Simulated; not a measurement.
Starting structure of a cell relaxation (symmetry kept):

```
Ge Se
1.0
    -3.03372    3.03372    4.82568
     3.03372   -3.03372    4.82568
     3.03372    3.03372   -4.82568
Ge Se
2 4
Direct
  0.50000 0.50000 0.00000
  0.25000 0.75000 0.50000
  0.37503 0.85872 0.98372
  0.14128 0.12500 0.51631
  0.87500 0.39130 0.01628
  0.60870 0.62497 0.48369
```

All numbers below come from DFT PBE, scalar-relativistic, plane waves, PAW.

Cutoff 420 eV; k points 6×6×6 on the computed 6-atom cell (Γ-centred); Gaussian smearing, width 0.02 eV; no spin polarisation.

Question: What does it relax to?

Answer: The volume is unchanged to within 0.01 Å³/atom to 29.61 Å³/atom, and the energy changes by under 0.1 meV/atom. Final structure:
```cif
data_structure
_symmetry_space_group_name_H-M 'P 1'
_symmetry_Int_Tables_number 1
_cell_length_a 6.4571
_cell_length_b 6.4571
_cell_length_c 6.4571
_cell_angle_alpha 123.954
_cell_angle_beta 123.954
_cell_angle_gamma 83.278
_cell_volume 177.65
loop_
_atom_site_label
_atom_site_type_symbol
_atom_site_fract_x
_atom_site_fract_y
_atom_site_fract_z
_atom_site_occupancy
Ge1 Ge 0.50000 0.50000 0.00000 1
Ge2 Ge 0.25000 0.75000 0.50000 1
Se1 Se 0.37503 0.85872 0.98372 1
Se2 Se 0.14128 0.12500 0.51631 1
Se3 Se 0.87500 0.39130 0.01628 1
Se4 Se 0.60870 0.62497 0.48369 1
```

This form isn't the usual stable structure of the compound.

A run of the PBE cell relaxation behind this (6 atoms in its input) took 20 s of wall time on 4 threads of Arm Neoverse V1, with a peak memory of 0.67 GiB. Launch command: `dft run input.yaml --threads 4 --pin off --max-ram 9216MiB --backend cpu --events-out ev --progress --plain --runs-dir out`. The host was shared with other jobs. The program was a development build.
